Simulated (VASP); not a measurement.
## SmC2 in VASP: convergence with SIGMA

Input of the first run (SIGMA 0.3 eV); the others differ in this setting and in those tied to it:

File INCAR:

```
SYSTEM = SmC2
PREC = Accurate ; ENCUT = 600
EDIFF = 1E-6 ; ISMEAR = 0
SIGMA = 0.3 ; LREAL = .False.
LASPH = .True. ; NELM = 120
ALGO = Fast ; ISIF = 2
LWAVE = .False. ; LCHARG = .False.
ISPIN = 2 ; MAGMOM = 5 0 0
LORBIT = 11 ; LMAXMIX = 6
GGA = PE
```

The input KPOINTS:

```
regular mesh
0
Gamma
  10 10 10
  0 0 0
```

File POSCAR:

```
SmC2
1.0
   -1.8865757328      1.8865757328      3.1804475820
    1.8865757328     -1.8865757328      3.1804475820
    1.8865757328      1.8865757328     -3.1804475820
Sm C
1 2
Direct
    0.0000000000      0.0000000000      0.0000000000
    0.3984738800      0.3984738800      0.0000000000
    0.6015261200      0.6015261200      0.0000000000
```

Potentials or basis: VASP PAW PBE potentials, release 64 (Sm_3, C), 4f in core.

Launch:

```sh
$ cat potpaw_PBE.64/Sm_3/POTCAR potpaw_PBE.64/C/POTCAR > POTCAR
$ mpirun -np 1 vasp_std > vasp.out
```

The cell comes from a database or a generator and needn't be the stable form of this composition.

Hardware: 1 thread of AMD EPYC 9R45 96-Core Processor (Zen 5), with other jobs on the host.

Question: The values tried are 0.3 eV, 0.2 eV, 0.15 eV, 0.1 eV, 0.05 eV, 0.02 eV, 0.01 eV, loosest first. From which on does the largest force stay within 0.005 eV/Å of the tightest run that finished?

Answer: From 0.02 eV on.

```
  SIGMA  energy less the tightest run, at zero smearing (meV/atom)  pressure (GPa)  largest force (eV/Å)  SCF cycles  CPU time (s)  peak memory (GiB)
 0.3 eV                                                      -0.11            0.90                 0.440          15           160               0.32
 0.2 eV                                                      -0.04            0.86                 0.442          15           150               0.32
0.15 eV                                                      -0.02            0.85                 0.438          15           150               0.32
 0.1 eV                                                      -0.04            0.83                 0.434          15           160               0.32
0.05 eV                                                      -0.04            0.82                 0.436          15           160               0.32
0.02 eV                                                      -0.01            0.81                 0.444          15           150               0.32
0.01 eV                                                       0.00            0.82                 0.449          15           150               0.32
```

Against the tightest run, the energy stays within 1 meV/atom from 0.3 eV on; the pressure stays within 0.1 GPa from 0.3 eV on. Narrower smearing needs a denser k mesh, so at a fixed mesh the narrowest width isn't the most accurate. The tightest run that finished is the yardstick and may itself not be fully converged.

Caveat, for the tightest run too: the magnetic or orbital state may not be the lowest. The state reached can hang on the start; a lower one may exist.
